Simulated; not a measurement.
## Si3N4 with phosphorus replacing Si: gradients before and after relaxing the atoms

Start: a supercell of Si3N4 (space group P6_3/m) built from a COD entry (perhaps calculated rather than measured), with all atoms left at the host's positions.

Space group Pm (No. 6); a = 7.6044, b = 8.7189, c = 7.6044 Å, β = 120.00°.

```csv
site,Wyckoff,site symmetry,x,y,z
P,1b,m,0.4061,0.5000,0.2315
Si2,2c,1,0.4061,0.1667,0.2315
Si4,2c,1,0.1746,0.3333,0.4061
Si5,1a,m,0.1746,0.0000,0.4061
Si7,1b,m,0.7685,0.5000,0.1746
Si8,2c,1,0.7685,0.1667,0.1746
Si10,2c,1,0.5939,0.3333,0.7685
Si11,1a,m,0.5939,0.0000,0.7685
Si13,1b,m,0.8254,0.5000,0.5939
Si14,2c,1,0.8254,0.1667,0.5939
Si16,2c,1,0.2315,0.3333,0.8254
Si17,1a,m,0.2315,0.0000,0.8254
N19,1b,m,0.2997,0.5000,0.9695
N20,2c,1,0.2997,0.1667,0.9695
N22,2c,1,0.3302,0.3333,0.2997
N23,1a,m,0.3302,0.0000,0.2997
N25,1b,m,0.0305,0.5000,0.3302
N26,2c,1,0.0305,0.1667,0.3302
N28,2c,1,0.7003,0.3333,0.0305
N29,1a,m,0.7003,0.0000,0.0305
N31,1b,m,0.6698,0.5000,0.7003
N32,2c,1,0.6698,0.1667,0.7003
N34,2c,1,0.9695,0.3333,0.6698
N35,1a,m,0.9695,0.0000,0.6698
N37,1b,m,0.6667,0.5000,0.3333
N38,2c,1,0.6667,0.1667,0.3333
N40,2c,1,0.3333,0.3333,0.6667
N41,1a,m,0.3333,0.0000,0.6667
```

One atom of each set is listed; the run and its k-mesh use a cell of 42 atoms with edges of 7.60, 7.60, 8.72 Å.

The numbers come from a DFT calculation (PBE, plane waves and PAW, scalar-relativistic, 420 eV cutoff, Γ-centred 3×3×2 k-points, Fermi–Dirac smearing 0.01 eV, cell charge +1).

The largest force at the start is 2.9 eV/Å. Relaxing the ions at fixed cell moves them by 0.075 Å at most (atom 22, N) and 0.030 Å rms.

```
site  moved (Å)             first shell before                   first shell after  V_zz before (10²¹ V/m²)  η before
   P      0.005             4 N at 1.73–1.74 Å                  4 N at 1.66–1.67 Å                     1.12      0.78
 Si4      0.031             4 N at 1.73–1.74 Å                  4 N at 1.73–1.79 Å                     1.92      0.15
 Si7      0.038             4 N at 1.73–1.74 Å                  4 N at 1.72–1.77 Å                    -0.84      0.60
Si10      0.004             4 N at 1.73–1.74 Å                       4 N at 1.73 Å                     0.94      0.28
Si13      0.019             4 N at 1.73–1.74 Å                  4 N at 1.72–1.78 Å                    -0.70      0.08
Si17      0.007             4 N at 1.73–1.74 Å                  4 N at 1.73–1.74 Å                     0.92      0.87
 N19      0.063  2 Si at 1.74 Å, 1 P at 1.74 Å       1 P at 1.67 Å, 2 Si at 1.78 Å                    -6.63      0.81
 N22      0.075  2 Si at 1.74 Å, 1 P at 1.74 Å       1 P at 1.66 Å, 2 Si at 1.79 Å                    -6.90      0.89
 N31      0.006                 3 Si at 1.74 Å                 3 Si at 1.72–1.73 Å                    -4.73      0.01
 N37      0.075  1 P at 1.73 Å, 2 Si at 1.73 Å  1 P at 1.66 Å, 2 Si at 1.77–1.78 Å                    -6.64      0.93
```

Question: What are V_zz and η after the relaxation?

Answer: 

```tsv
site	V_zz after	η after	change of V_zz
P	1.10	0.81	-0.02
Si4	2.83	0.11	+0.91
Si7	-1.51	0.52	-0.67
Si10	0.80	0.36	-0.14
Si13	1.18	0.23	–
Si17	-0.94	0.92	–
N19	-6.38	0.55	+0.25
N22	-6.62	0.57	+0.28
N31	-4.87	0.07	-0.14
N37	-6.27	0.63	+0.37
```

The largest change of V_zz along a kept axis is on Si4, from 1.92 to 2.83. In per cent, |V_zz| changes by -2 on P, -15 to +79 on Si, -6 to +3 on N (all sites that start above 0.5, bar those whose gradient vanishes or changes sign or whose main axis turns by over 40°). Where |V_zz| stays above 0.1 and the axes keep their order, η moves most on N22, from 0.89 to 0.57. On Si17, Si13 the largest principal value lies along another axis in the second run, so the two V_zz can't be compared directly. The table leaves out 18 of the 28 sites, with |V_zz| up to 5.43; their tensors move by 0.94 at most along any direction. The statements above cover all sites.

The defect repeats with the cell of 42 atoms, so it feels its images: sites between two images don't show the values beside a lone defect, and zeros or small values of η there can come from the images' arrangement. N and Si carry a gradient in the pure host already, so the values there aren't the defect's effect alone. A uniform background compensates the cell's charge. The cell keeps the host's lattice, where the PBE pressure is 5 GPa (in a charged cell this depends on the convention for the mean potential).
Before: The neighbours have not yet relaxed around the defect (largest force 2.9 eV/Å), so a real crystal will differ.
After: The relaxation keeps the site symmetry m of the start, so the impurity can move only within its mirror plane; a start off the site could end lower.

Cost: of two timed runs behind this (inputs of 42 atoms), the shorter took 1.8 min of wall time and the longer 4.9 min, on one thread of Intel Xeon Platinum 8259CL (Skylake/Cascade Lake). Launch command: `dft run input.yaml --threads 1 --pin off --max-ram 3072MiB --backend cpu --events-out ev --progress --plain --runs-dir out`. The machines were shared with other jobs. The program was a development build.
